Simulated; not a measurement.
How much does the functional matter for the cell of Si$_{3}$N$_{4}$?

Start: a database entry of this compound, its volume slightly rescaled.

```
N Si
1.0
    -3.26266    3.26266    3.26266
     3.26266   -3.26266    3.26266
     3.26266    3.26266   -3.26266
N Si
8 6
Direct
  0.56280 0.56280 0.56280
  0.43720 0.50000 0.00000
  0.50000 0.00000 0.93720
  0.00000 0.43720 0.50000
  0.93720 0.50000 0.00000
  0.06280 0.06280 0.06280
  0.00000 0.93720 0.50000
  0.50000 0.00000 0.43720
  0.25000 0.12500 0.87500
  0.87500 0.25000 0.12500
  0.75000 0.37500 0.62500
  0.62500 0.75000 0.37500
  0.12500 0.87500 0.25000
  0.37500 0.62500 0.75000
```

Atoms and cell were relaxed at zero pressure with plane-wave PAW DFT (one set of PAW datasets, made under PBE, for all functionals; 420 eV, r2SCAN 500 eV; 6×6×6 Γ-centred mesh, fermi-dirac occupations of width 0.020 eV; no spin polarisation, no spin-orbit coupling, no dispersion correction), keeping the symmetry (I-43d, No. 220).

Question: How do the functionals compare?

Answer: The relaxed conventional cells:

```csv
functional,a (Å),volume (Å³/atom),formation energy (eV/atom)
LDA,6.412,9.42,-1.365
PBEsol,6.455,9.60,-1.136
PBE,6.490,9.76,-0.961
r2SCAN,6.443,9.55,-1.183
```

LDA gives the smallest volume and PBE the largest, 3.7 % more, the usual order, since LDA overbinds and PBE's gradient terms loosen the lattice. PBEsol lies 2.0 % and r2SCAN 1.4 % over LDA. The formation energies span 0.40 eV an atom, lowest under LDA.

Caveats: each relaxation keeps the start's symmetry, so a distorted cell may lie lower; computed cells are at 0 K with fixed nuclei; formation energies are at zero smearing against the elements' usual phases under the same functional, gases as free molecules, uncorrected.

Cost: 5 timed runs behind this (inputs of 14 atoms) took 7.7 to 32 s of wall time each (median 9.6 s), on 4 threads of Intel Xeon Gold 6455B (Sapphire Rapids). Launch command: `dft run input.yaml --threads 4 --pin off --max-ram 10240MiB --backend cpu --events-out ev --progress --plain --runs-dir out`. The hosts were shared, and the program was a development build.
